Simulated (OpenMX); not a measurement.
# CuPt (P1) in OpenMX: convergence with VNA

Aim: find how far VNA must go before the results for CuPt settle, at LDA. This setting moves, with any that are tied to it; all else stays.

Everything below comes from runs of OpenMX 3.8.5. Logs are shortened: lines on timing, memory, paths and dates and some standing lists are left out, and cuts for length are marked.

## 1. The cell of the first run

The typed cell holds 2 atoms: a = 4.527 Å, b = 4.527 Å, c = 4.527 Å, α = 35.03°, β = 35.03°, γ = 35.03°.

The cell comes from a database or a generator and needn't be the stable form of this composition.

The cell isn't the ideal one: atoms moved at random, drawn with an rms of 0.1 Å.

## 2. With VNA 1 3

Input file CuPt.dat:

```
System.CurrrentDirectory             ./
System.Name                          CuPt
DATA.PATH                            ./DFT_DATA13
level.of.stdout                      1
level.of.fileout                     1
Species.Number                       2
<Definition.of.Atomic.Species
  Pt  Pt7.0-s3p2d2           Pt_CA13
  Cu  Cu6.0H-s2p2d1          Cu_CA13H
Definition.of.Atomic.Species>

Atoms.Number                         2
Atoms.SpeciesAndCoordinates.Unit     Ang
<Atoms.SpeciesAndCoordinates
    1  Pt   -0.0707972113    0.0350403649    6.4129979779   8.000  8.000
    2  Cu   -0.0202655297   -0.0586446923   -0.1663996134   9.500  9.500
Atoms.SpeciesAndCoordinates>

Atoms.UnitVectors.Unit               Ang
<Atoms.UnitVectors
     1.3622969706    0.7865225227    4.2444549900
    -1.3622969706    0.7865225227    4.2444549900
     0.0000000000   -1.5730450454    4.2444549900
Atoms.UnitVectors>

scf.XcType                           LDA
scf.SpinPolarization                 off
scf.ElectronicTemperature            580.226
scf.energycutoff                     500.0
scf.maxIter                          100
scf.EigenvalueSolver                 band
scf.Kgrid                            9 9 9
scf.Mixing.Type                      rmm-diisk
scf.Init.Mixing.Weight               0.05
scf.Min.Mixing.Weight                0.001
scf.Max.Mixing.Weight                0.3
scf.Mixing.History                   25
scf.Mixing.StartPulay                8
scf.criterion                        1.0e-8
scf.stress.tensor                    on
MD.Type                              nomd
scf.BufferL.VNA                      1
scf.RadialF.VNA                      3
```

Potentials or basis: OpenMX 2013 LDA set, Pt7.0-s3p2d2, Cu6.0H-s2p2d1, grid cutoff 500 Ry.

Started as:

```
openmx CuPt.dat -nt 1 > CuPt.std
```

CuPt.out:

```text
Required cutoff energy (Ryd) for 3D-grids = 500.0000
      Used cutoff energy (Ryd) for 3D-grids = 525.7748, 525.7748, 525.7748
  Num. of grids of a-, b-, and c-axes = 32, 32, 32

  Num.Grid1.    32
  Num.Grid2.    32
  Num.Grid3.    32

  Cell_Volume =    184.141910441817 (Bohr^3)
  GridVol     =      0.005619565138 (Bohr^3)
  Cell vectors (bohr) of the grid cell (gtv)
    gtv_a =  0.080448999672,  0.046447251617,  0.250651778186
    gtv_b = -0.080448999672,  0.046447251617,  0.250651778186
    gtv_c =  0.000000000000, -0.092894503234,  0.250651778186
    |gtv_a| =  0.267311994940
    |gtv_b| =  0.267311994940
    |gtv_c| =  0.267311994940

***********************************************************

***********************************************************
                  SCF history at MD= 1
***********************************************************

   SCF=   1  NormRD=  1.000000000000  Uele= -44.939531329019
   SCF=   2  NormRD=  1.478832240813  Uele= -44.835537695079
   SCF=   3  NormRD=  1.375253645665  Uele= -44.817316839709
   SCF=   4  NormRD=  0.784848308231  Uele= -44.706640260598
   SCF=   5  NormRD=  0.580462271029  Uele= -44.756377106546
   SCF=   6  NormRD=  0.317907301786  Uele= -44.997988442031
   SCF=   7  NormRD=  0.217390797923  Uele= -45.031423556063
   SCF=   8  NormRD=  0.141692793991  Uele= -45.063351222560
   SCF=   9  NormRD=  0.173286389489  Uele= -45.002609449660
   SCF=  10  NormRD=  0.008745621254  Uele= -45.065400333460
   SCF=  11  NormRD=  0.008570851295  Uele= -45.064624889469
   SCF=  12  NormRD=  0.000946109573  Uele= -45.064448452798
   SCF=  13  NormRD=  0.000547625496  Uele= -45.065013427718
   SCF=  14  NormRD=  0.000103799495  Uele= -45.064824510695
   SCF=  15  NormRD=  0.000003122485  Uele= -45.064807772350
   SCF=  16  NormRD=  0.000000577163  Uele= -45.064805203605
   SCF=  17  NormRD=  0.000000110916  Uele= -45.064805309373
   SCF=  18  NormRD=  0.000000010850  Uele= -45.064805338174
   SCF=  19  NormRD=  0.000000001859  Uele= -45.064805342628

***********************************************************
        Total energy (Hartree) at MD = 1
***********************************************************

  Uele.        -45.064805342628

  Ukin.        149.057123936220
  UH0.       -3645.149738212666
  UH1.           0.015731742400
  Una.        -138.768968337281
  Unl.         -16.591590326499
  Uxc0.        -17.585013246409
  Uxc1.        -17.585013246409
  Ucore.      3397.370382366513
  Uhub.          0.000000000000
  Ucs.           0.000000000000
  Uzs.           0.000000000000
  Uzo.           0.000000000000
  Uef.           0.000000000000
  UvdW           0.000000000000
[... 95 lines left out ...]
   [... 362 further k-points ...]

   kloop=364
   k1=   0.00000 k2=  -0.00000 k3=   0.00000

    1   -4.31222853353614  -4.31222853353614
    2   -2.76653147342388  -2.76653147342388
    3   -2.76277968600031  -2.76277968600031
    4   -2.76187411955325  -2.76187411955325
    5   -2.14818801881064  -2.14818801881064
    6   -2.14531416826511  -2.14531416826511
[... 17 lines left out ...]
   24    0.77615165683990   0.77615165683990
   25    0.77675870380573   0.77675870380573
   [... 7 higher levels ...]

***********************************************************
                   Mulliken populations
***********************************************************

  Total spin moment (muB)   0.000000000

                    Up spin      Down spin     Sum           Diff
      1   Pt      7.836218078  7.836218078  15.672436156   0.000000000
      2   Cu      9.663781922  9.663781922  19.327563844   0.000000000

 Sum of MulP: up   =    17.50000 down          =    17.50000
              total=    35.00000 ideal(neutral)=    35.00000

  Decomposed Mulliken populations

    1   Pt          Up spin      Down spin     Sum           Diff
            multiple
  s           0    0.779837844  0.779837844   1.559675688   0.000000000
   sum over m      0.779837844  0.779837844   1.559675688   0.000000000
  s           1   -0.283498726 -0.283498726  -0.566997452   0.000000000
   sum over m     -0.283498726 -0.283498726  -0.566997452   0.000000000
  s           2    0.019553939  0.019553939   0.039107878   0.000000000
   sum over m      0.019553939  0.019553939   0.039107878   0.000000000
   sum over m+mul  0.515893057  0.515893057   1.031786114   0.000000000
  px          0    1.000621863  1.000621863   2.001243725   0.000000000
  py          0    1.000537957  1.000537957   2.001075914   0.000000000
  pz          0    0.999641642  0.999641642   1.999283285   0.000000000
   sum over m      3.000801462  3.000801462   6.001602924   0.000000000
  px          1    0.116809380  0.116809380   0.233618760   0.000000000
  py          1    0.116395333  0.116395333   0.232790666   0.000000000
  pz          1    0.056529679  0.056529679   0.113059358   0.000000000
   sum over m      0.289734392  0.289734392   0.579468784   0.000000000
   sum over m+mul  3.290535854  3.290535854   6.581071708   0.000000000
  d3z^2-r^2   0    0.820672210  0.820672210   1.641344421   0.000000000
  dx^2-y^2    0    0.825084867  0.825084867   1.650169733   0.000000000
  dxy         0    0.824812128  0.824812128   1.649624256   0.000000000
  dxz         0    0.883905347  0.883905347   1.767810695   0.000000000
  dyz         0    0.880635301  0.880635301   1.761270603   0.000000000
   sum over m      4.235109854  4.235109854   8.470219708   0.000000000
  d3z^2-r^2   1   -0.021861793 -0.021861793  -0.043723586   0.000000000
  dx^2-y^2    1   -0.070686235 -0.070686235  -0.141372471   0.000000000
  dxy         1   -0.071921925 -0.071921925  -0.143843850   0.000000000
  dxz         1   -0.019829297 -0.019829297  -0.039658594   0.000000000
  dyz         1   -0.021021436 -0.021021436  -0.042042872   0.000000000
   sum over m     -0.205320687 -0.205320687  -0.410641374   0.000000000
   sum over m+mul  4.029789167  4.029789167   8.059578334   0.000000000

    2   Cu          Up spin      Down spin     Sum           Diff
            multiple
  s           0    1.008713602  1.008713602   2.017427204   0.000000000
   sum over m      1.008713602  1.008713602   2.017427204   0.000000000
  s           1    0.496602234  0.496602234   0.993204469   0.000000000
   sum over m      0.496602234  0.496602234   0.993204469   0.000000000
   sum over m+mul  1.505315836  1.505315836   3.010631673   0.000000000
  px          0    0.999501665  0.999501665   1.999003330   0.000000000
  py          0    0.999490749  0.999490749   1.998981498   0.000000000
  pz          0    0.999555121  0.999555121   1.999110243   0.000000000
   sum over m      2.998547535  2.998547535   5.997095071   0.000000000
  px          1    0.093590876  0.093590876   0.187181752   0.000000000
  py          1    0.093702795  0.093702795   0.187405590   0.000000000
  pz          1    0.132854724  0.132854724   0.265709448   0.000000000
   sum over m      0.320148395  0.320148395   0.640296789   0.000000000
   sum over m+mul  3.318695930  3.318695930   6.637391860   0.000000000
  d3z^2-r^2   0    0.966973964  0.966973964   1.933947929   0.000000000
  dx^2-y^2    0    0.977108789  0.977108789   1.954217579   0.000000000
  dxy         0    0.976442412  0.976442412   1.952884825   0.000000000
  dxz         0    0.961606105  0.961606105   1.923212210   0.000000000
  dyz         0    0.957638885  0.957638885   1.915277769   0.000000000
   sum over m      4.839770156  4.839770156   9.679540311   0.000000000
   sum over m+mul  4.839770156  4.839770156   9.679540311   0.000000000

***********************************************************
       xyz-coordinates (Ang) and forces (Hartree/Bohr)
***********************************************************

<coordinates.forces
  2
    1    Pt    -0.07080   0.03504   6.41300  -0.007428475269  0.012883695118  0.033503898129
    2    Cu    -0.02027  -0.05864  -0.16640   0.007247173710 -0.013330814269 -0.034211161031
coordinates.forces>

***********************************************************
       Fractional coordinates of the final structure
***********************************************************

     1     Pt     0.48507799998919   0.53704700001480   0.48878700000759
     2     Cu     0.96706700002287   0.98194299999744   0.01178599998628
```

CuPt.std:

```text
*******************************************************
 Welcome to OpenMX   Ver. 3.8.5
 Copyright (C), 2002-2014, T. Ozaki
 OpenMX comes with ABSOLUTELY NO WARRANTY.
 This is free software, and you are welcome to
 redistribute it under the constitution of the GNU-GPL.
*******************************************************
[... 216 lines left out ...]
  Uzs   =       0.000000000000
  Uzo   =       0.000000000000
  Uef   =       0.000000000000
  UvdW  =       0.000000000000
  Utot  =    -289.237085324131

*******************************************************
             MD or geometry opt. at MD = 1
*******************************************************

outputting data on grids to files...

The calculation was normally finished.
```

Run time: 36 s. Hardware: 1 thread of AMD EPYC 9R45 (Zen 5), shared host; peak memory 0.46 GiB.

What came out:

```
Free energy            : -7870.5589 eV
Pressure               : -530.1 GPa
Largest force          : 1.924 eV/Å
Band gap on the k mesh : none (metal or under the smearing width)
```

## 3. With VNA 2 4

CuPt.dat, as its differences from that of step 2:

```diff
@@ -41,3 +41,3 @@
 MD.Type                              nomd
-scf.BufferL.VNA                      1
-scf.RadialF.VNA                      3
+scf.BufferL.VNA                      2
+scf.RadialF.VNA                      4
```

Potentials or basis: OpenMX 2013 LDA set, Pt7.0-s3p2d2, Cu6.0H-s2p2d1, grid cutoff 500 Ry.

Started as:

```
openmx CuPt.dat -nt 1 > CuPt.std
```

Wall time 37 s (1 thread of AMD EPYC 9R45 (Zen 5), shared host); peak memory 0.46 GiB.

What came out:

```yaml
Free_energy: -7869.4110 eV
Pressure: 3.2 GPa
Largest_force: 2.706 eV/Å
Band_gap_on_the_k_mesh: none (metal or under the smearing width)
```

## 4. With VNA 3 6

CuPt.dat, as its differences from that of step 3:

```diff
@@ -41,3 +41,3 @@
 MD.Type                              nomd
-scf.BufferL.VNA                      2
-scf.RadialF.VNA                      4
+scf.BufferL.VNA                      3
+scf.RadialF.VNA                      6
```

Started as:

```
openmx CuPt.dat -nt 1 > CuPt.std
```

It took 39 s on 1 thread of AMD EPYC 9R45 (Zen 5), shared host; peak memory 0.47 GiB.

Results:

```yaml
Free_energy: -7869.5125 eV
Pressure: 1.8 GPa
Largest_force: 2.737 eV/Å
Band_gap_on_the_k_mesh: none (metal or under the smearing width)
```

## 5. With VNA 4 8

CuPt.dat, as its differences from that of step 4:

```diff
@@ -41,3 +41,3 @@
 MD.Type                              nomd
-scf.BufferL.VNA                      3
-scf.RadialF.VNA                      6
+scf.BufferL.VNA                      4
+scf.RadialF.VNA                      8
```

Started as:

```
openmx CuPt.dat -nt 1 > CuPt.std
```

It took 39 s on 1 thread of AMD EPYC 9R45 (Zen 5), shared host; peak memory 0.53 GiB.

Results:

- Free energy: -7869.5416 eV
- Pressure: 1.3 GPa
- Largest force: 2.752 eV/Å
- Band gap on the k mesh: none (metal or under the smearing width)

## 6. With VNA 5 10

CuPt.dat, as its differences from that of step 5:

```diff
@@ -41,3 +41,3 @@
 MD.Type                              nomd
-scf.BufferL.VNA                      4
-scf.RadialF.VNA                      8
+scf.BufferL.VNA                      5
+scf.RadialF.VNA                      10
```

Potentials or basis: OpenMX 2013 LDA set, Pt7.0-s3p2d2, Cu6.0H-s2p2d1, grid cutoff 500 Ry.

Started as:

```
openmx CuPt.dat -nt 1 > CuPt.std
```

Wall time 42 s (1 thread of AMD EPYC 9R45 (Zen 5), shared host); peak memory 0.51 GiB.

Results:

```yaml
Free_energy: -7869.5234 eV
Pressure: 1.6 GPa
Largest_force: 2.723 eV/Å
Band_gap_on_the_k_mesh: none (metal or under the smearing width)
```

## 7. With VNA 6 12

CuPt.dat, as its differences from that of step 6:

```diff
@@ -41,3 +41,3 @@
 MD.Type                              nomd
-scf.BufferL.VNA                      5
-scf.RadialF.VNA                      10
+scf.BufferL.VNA                      6
+scf.RadialF.VNA                      12
```

Started as:

```
openmx CuPt.dat -nt 1 > CuPt.std
```

Run time: 45 s. Hardware: 1 thread of AMD EPYC 9R45 (Zen 5), shared host; peak memory 0.58 GiB.

Results:

- Free energy: -7869.5164 eV
- Pressure: 1.7 GPa
- Largest force: 2.719 eV/Å
- Band gap on the k mesh: none (metal or under the smearing width)

## 8. With VNA 6 16

CuPt.dat, as its differences from that of step 7:

```diff
@@ -42,2 +42,2 @@
 scf.BufferL.VNA                      6
-scf.RadialF.VNA                      12
+scf.RadialF.VNA                      16
```

Started as:

```
openmx CuPt.dat -nt 1 > CuPt.std
```

Wall time 53 s (1 thread of AMD EPYC 9R45 (Zen 5), shared host); peak memory 0.66 GiB.

The run converged. Its results:

```
Free energy            : -7869.5177 eV
Pressure               : 1.8 GPa
Largest force          : 2.720 eV/Å
Band gap on the k mesh : none (metal or under the smearing width)
```

## 9. Result

```tsv
VNA	energy less the tightest run, at zero smearing (meV/atom)	pressure (GPa)	largest force (eV/Å)	SCF cycles	CPU time (s)	peak memory (GiB)
1 3	-517.37	-530.12	1.924	19	36	0.46
2 4	53.39	3.20	2.706	18	37	0.46
3 6	2.52	1.85	2.737	18	38	0.47
4 8	-11.89	1.30	2.752	18	39	0.53
5 10	-2.88	1.63	2.723	18	42	0.51
6 12	0.66	1.75	2.719	18	45	0.58
6 16	0.00	1.77	2.720	18	53	0.66
```

Against the tightest run, the energy stays within 1 meV/atom from 6 12 on; the pressure stays within 0.1 GPa from 6 12 on; the largest force stays within 0.005 eV/Å from 5 10 on. The tightest run that finished is the yardstick and may itself not be fully converged.

Caveats: the transition metal has a single d function, too few for pressures, volumes and moments; the basis of atomic orbitals isn't converged, which shifts pressures, moduli and gaps.
